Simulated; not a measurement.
## TiNi: changes ranked by their effect on the pressure

```yaml
crystal:
  lattice:
    - [2.98807, 0.00000, 0.00000]
    - [0.00000, 2.98807, 0.00000]
    - [0.00000, 0.00000, 2.98807]
  atoms:
    - { symbol: Ti, position: [0.50000, 0.50000, 0.50000] }
    - { symbol: Ni, position: [0.00000, 0.00000, 0.00000] }
```

Atoms are numbered in the order listed.

The cell is the one relaxed in the Materials Project (mp-571), not relaxed further here; entries there can be hypothetical.

Spin polarisation is left out, and whether a magnetic state lies lower isn't shown here.

The calculation used DFT, r2SCAN, all-electron LAPW, scalar-relativistic.

Settings: a Γ-centred 14×14×14 k mesh, Fermi–Dirac smearing of 0.05 eV, basis error target 1 meV/atom, no spin polarisation.

In this reference run the pressure is 0.1 GPa (positive in compression). Each change below is made alone, on the same k mesh, with fractional coordinates held unless an atom is moved; x, y and z are the Cartesian axes.

Task: One change shifts the pressure by +2.2 GPa. Which?
A. volume scaled by 1.03
B. no relativity
C. volume scaled by 0.97
D. functional lda
E. functional pbesol
F. functional pbe

Result: B. The others give: volume scaled by 1.03, -4.8 GPa; functional pbesol, -3.1 GPa; functional lda, -8.8 GPa; volume scaled by 0.97, +5.6 GPa; functional pbe, +3.8 GPa.

Timing: 7 timed runs behind this (inputs of 2 atoms) needed 16 to 31 s of wall time each (median 24 s), on one thread (processor not recorded). Launch command: `dft run input.yaml --threads 1 --pin off --max-ram 2048MiB --backend cpu --events-out ev --progress --plain --runs-dir out`. The program was a development build.
